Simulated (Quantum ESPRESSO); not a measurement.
Crystal: InTe.

```
Te In
1.0
     0.00000    3.08000    3.08000
     3.08000    0.00000    3.08000
     3.08000    3.08000    0.00000
Te In
1 1
Direct
  0.50000 0.50000 0.50000
  0.00000 0.00000 0.00000
```

Base run:

| Item | Value |
| --- | --- |
| Program | Quantum ESPRESSO 7.5 |
| Functional | RPBE |
| Potentials or basis | SG15 PBE 1.2 |
| Cutoff | 952 eV |
| Density cutoff | 3810 eV |
| k mesh | 8 × 8 × 8 |
| Occupations | fermi-dirac, width 0.05 eV |
| Spin | no spin polarisation |

Its results: band gap on the k mesh none (metal or under the smearing width); pressure 4.9 GPa.

Question: After a change of settings the same cell gave: band gap on the k mesh none (metal or under the smearing width); pressure -1.5 GPa. Which change was it?
A. functional from RPBE to PBEsol
B. functional from RPBE to LDA
C. functional from RPBE to r2SCAN; k mesh from 8 × 8 × 8 to 6 × 6 × 6
D. functional from RPBE to AM05

Answer: B.

LDA binds more tightly than RPBE, so the same cell stands under less pressure.

Caveats: the potentials were made for another functional, which shifts forces and pressure; spin-orbit coupling is left out, which moves the levels of the heavy elements.

Runs at the PBE level aren't shown here.

Timing: 8 timed runs behind this (inputs of 2 atoms) took 82 s to 12 min of wall time each (median 84 s), on one thread of AMD EPYC 7B13 (Zen 3). Of these: PBEsol band structure, 82 s; AM05 band structure, 84 s; LDA band structure, 84 s; SCAN band structure, 9.7 min. The times give a sense of scale, and aren't a controlled comparison. The hosts were shared, so the times are rough.
